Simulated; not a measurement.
This BaZrO₃ structure is the end of a relaxation. It was relaxed at this level from a Materials Project cell.

These are results of DFT PBE, scalar-relativistic, plane waves, PAW, not measurements. Cutoff 420 eV, Γ-centred mesh, Gaussian smearing, no spin polarisation.

```cif
data_structure
_symmetry_space_group_name_H-M 'P 1'
_symmetry_Int_Tables_number 1
_cell_length_a 5.9778
_cell_length_b 5.9778
_cell_length_c 5.9778
_cell_angle_alpha 120.077
_cell_angle_beta 120.077
_cell_angle_gamma 89.867
_cell_volume 150.87
loop_
_atom_site_label
_atom_site_type_symbol
_atom_site_fract_x
_atom_site_fract_y
_atom_site_fract_z
_atom_site_occupancy
Ba1 Ba 0.75000 0.25000 0.50000 1
Ba2 Ba 0.25000 0.75000 0.50000 1
Zr1 Zr 0.00000 0.00000 0.00000 1
Zr2 Zr 0.50000 0.50000 0.00000 1
O1 O 0.75000 0.75000 0.00000 1
O2 O 0.25000 0.25000 0.00000 1
O3 O 0.23282 0.73282 0.96564 1
O4 O 0.76718 0.26718 0.03436 1
O5 O 0.73282 0.76718 0.50000 1
O6 O 0.26718 0.23282 0.50000 1
```

Energies over the elements count from the elements' standard structures at the same level (O₂ as a molecule), with no fitted energy shifts.

Task: What space group does it have?

Result: I4/mcm (No. 140). Conventional cell: a = 5.971 Å, c = 8.464 Å. Around Ba lie 12 O at 2.89–3.09 Å and 8 Zr at 3.66 Å; Zr has 6 O at 2.12 Å and 8 Ba at 3.66 Å; around O on a site of symmetry 422 lie 2 Zr at 2.12 Å, 4 Ba at 2.99 Å and 8 O at 2.99 Å; O on a site of symmetry m2m has 2 Zr at 2.12 Å, 2 Ba at 2.89 Å, 8 O at 2.99 Å and 2 Ba at 3.09 Å.

Task: How far does it lie from the elements in energy?

Result: −3.283 eV/atom. It lies below the elements, which doesn't yet make it stable against other compounds or structures.

Task: Is it a metal?

Result: No, the gap on the 6×6×6 mesh is 3.23 eV.

The last run used a 6×6×6 mesh for its 10-atom cell and Gaussian smearing of 0.02 eV. Kohn–Sham gaps at this level usually fall short of measured ones. A structure relaxed within its symmetry needn't be a true minimum.

Wall times with 10 atoms in the input, where recorded: PBE single point, 5.4 s; PBE cell relaxation, 2.5 min. They ran on one thread of Arm Neoverse V2. Launch command: `dft run input.yaml --threads 1 --pin off --max-ram 2560MiB --backend cpu --events-out ev --progress --plain --runs-dir out`. Each time covers all that its run computed. The hosts were shared, and the program was a development build.
